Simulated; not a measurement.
FeSb:

```
CELL_PARAMETERS angstrom
4.06000 0.00000 0.00000
-2.03000 3.51606 0.00000
0.00000 0.00000 5.13000
ATOMIC_POSITIONS crystal
Sb 0.66667 0.33333 0.75000
Sb 0.33333 0.66667 0.25000
Fe 0.00000 0.00000 0.50000
Fe 0.00000 0.00000 0.00000
```

```yaml
Program: an electronic-structure code
Task: relaxation of cell and atoms
Functional: PBEsol
Potentials_or_basis: built-in PAW
Cutoff: "420 eV (not typed: the program's choice for these potentials)"
k_mesh: 8 × 8 × 5
Occupations: fermi-dirac, width 0.05 eV
Spin: collinear spin, ferromagnetic start
Starting_moments: "[0.0, 0.0, 3.0, 3.0] μB"
```

At the start: volume 18.31 Å³/atom.

Where does the relaxation end?

It ends after 5 steps and the volume is 16.69 Å³/atom (-8.8 %); space group P6_3/mmc (No. 194, to 0.05 Å); moment 2.24 μB per cell.

The path:
| step | energy change (eV) | largest force (eV/Å) | volume (Å³) |
| --- | --- | --- | --- |
| 1 | 0.0000 | 0.0000 | 73.23 |
| 2 | -0.2061 | 0.0000 | 65.23 |
| 3 | -0.2204 | 0.0000 | 67.30 |
| 4 | -0.2224 | 0.0000 | 66.76 |
| 5 | -0.2196 | 0.0000 | 66.76 |

Final structure:
```yaml
crystal:
  lattice:
    - [3.94997, 0.00000, 0.00000]
    - [-1.97499, 3.42078, 0.00000]
    - [0.00000, 0.00000, 4.94097]
  atoms:
    - { symbol: Sb, position: [0.66667, 0.33333, 0.75000] }
    - { symbol: Sb, position: [0.33333, 0.66667, 0.25000] }
    - { symbol: Fe, position: [0.00000, 0.00000, 0.50000] }
    - { symbol: Fe, position: [0.00000, 0.00000, 0.00000] }
```

Caveat: the plane-wave basis is chosen anew once the cell has moved, so the energies of steps on either side of that aren't comparable; only a ferromagnetic start was run, and an antiferromagnetic order may lie lower in energy; the PAW data sets come from PBE, with cores solved anew for the run's functional, which leaves a small shift of forces and pressure.

Cost: the PBEsol cell relaxation behind this (4 atoms in its input) needed 18 s (wall time) on 2 threads of Intel Xeon 6975P-C (Granite Rapids), with a peak memory of 0.53 GiB. The command was `dft run input.yaml --threads 2 --pin off --max-ram 5632MiB --backend cpu --events-out ev --progress --plain --runs-dir out`. The host was shared, so the time is rough. The program was a development build.
